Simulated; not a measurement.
SnS:

```
Sn S
1.0
     0.00000    2.90000    2.90000
     2.90000    0.00000    2.90000
     2.90000    2.90000    0.00000
Sn S
1 1
Direct
  0.50000 0.50000 0.50000
  0.00000 0.00000 0.00000
```

Measurements of this composition are mostly on another form, of space group No. 62.

Base run:

```yaml
Program: an electronic-structure code
Functional: r2SCAN
Potentials_or_basis: built-in PAW
Cutoff: "500 eV (not typed: the program's choice for these potentials)"
k_mesh: 8 × 8 × 8
Occupations: fermi-dirac, width 0.05 eV
Spin: no spin polarisation
```

Its results: pressure 0.2 GPa.

Task: After a change of settings the same cell gave: pressure 3.1 GPa. Which change was it?
A. functional from r2SCAN to PBEsol; cutoff from 500 eV (not typed: the program's choice for these potentials) to 420 eV (not typed: the program's choice for these potentials)
B. functional from r2SCAN to RPBE; cutoff from 500 eV (not typed: the program's choice for these potentials) to 420 eV (not typed: the program's choice for these potentials)
C. functional from r2SCAN to BLYP; cutoff from 500 eV (not typed: the program's choice for these potentials) to 420 eV (not typed: the program's choice for these potentials)

Result: B.

Caveats: the PAW data sets come from PBE, with cores solved anew for the run's functional, which leaves a small shift of forces and pressure.

Runs at the PBE level aren't shown here.

Run times: 6 timed runs behind this (inputs of 2 atoms) needed 2.1 to 81 s of wall time each (median 2.3 s), on 2 threads of Arm Neoverse V1. Of these: BLYP band structure, 2.2 s; RPBE band structure, 2.2 s; PBEsol band structure, 2.3 s; r2SCAN band structure, 6.7 s. This isn't a like-for-like benchmark. The hosts were shared with other jobs. The program was a development build.
